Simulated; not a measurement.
Cu3Au (Auricupride):

```
Au Cu
1.0
     3.74000    0.00000    0.00000
     0.00000    3.74000    0.00000
     0.00000    0.00000    3.74000
Au Cu
1 3
Direct
  0.00000 0.00000 0.00000
  0.50000 0.50000 0.00000
  0.50000 0.00000 0.50000
  0.00000 0.50000 0.50000
```

- Program: an electronic-structure code
- Task: single point
- Functional: PBE
- Potentials or basis: built-in PAW
- Cutoff: 420 eV (not typed: the program's choice for these potentials)
- k mesh: 7 × 7 × 7
- Occupations: fermi-dirac, width 0.05 eV
- Spin: no spin polarisation

On this cell: pressure 4.9 GPa; largest force zero by symmetry; band gap on the k mesh none (metal or under the smearing width).

The same run follows on a disturbed copy (atoms moved at random, drawn with an rms of 0.05 Å):

```xyz
4
Lattice="3.7400 0.0000 0.0000 0.0000 3.7400 0.0000 0.0000 0.0000 3.7400" Properties=species:S:1:pos:R:3 pbc="T T T"
Au   -0.0210    0.0671   -0.0157
Cu    1.8817    1.8955   -0.0290
Cu    1.9082    0.0183    1.8535
Cu    0.0462    1.8631    1.8396
```

Task: What changes?

Result: The energy (extrapolated to zero smearing) moves by +8.1 meV/atom; pressure 5.3 GPa; largest force 0.754 eV/Å; band gap on the k mesh none (metal or under the smearing width).

Forces on the atoms (eV/Å):
```
Au   0.457 -0.595 -0.078
Cu  -0.105  0.215  0.019
Cu  -0.292 -0.067 -0.021
Cu  -0.060  0.446  0.081
```

Stress tensor (GPa, compression positive):
```
5.21 0.01 0.02
0.01 5.22 0.09
0.02 0.09 5.56
```

Of two timed runs behind this (PBE single point; inputs of 4 atoms), the shorter took 2 s of wall time and the longer 44 s, on one thread of Intel Xeon at 2.3 GHz. Launch command: `dft run input.yaml --threads 1 --pin off --max-ram 3584MiB --backend cpu --events-out ev --progress --plain --runs-dir out`. The hosts were shared, and the program was a development build.
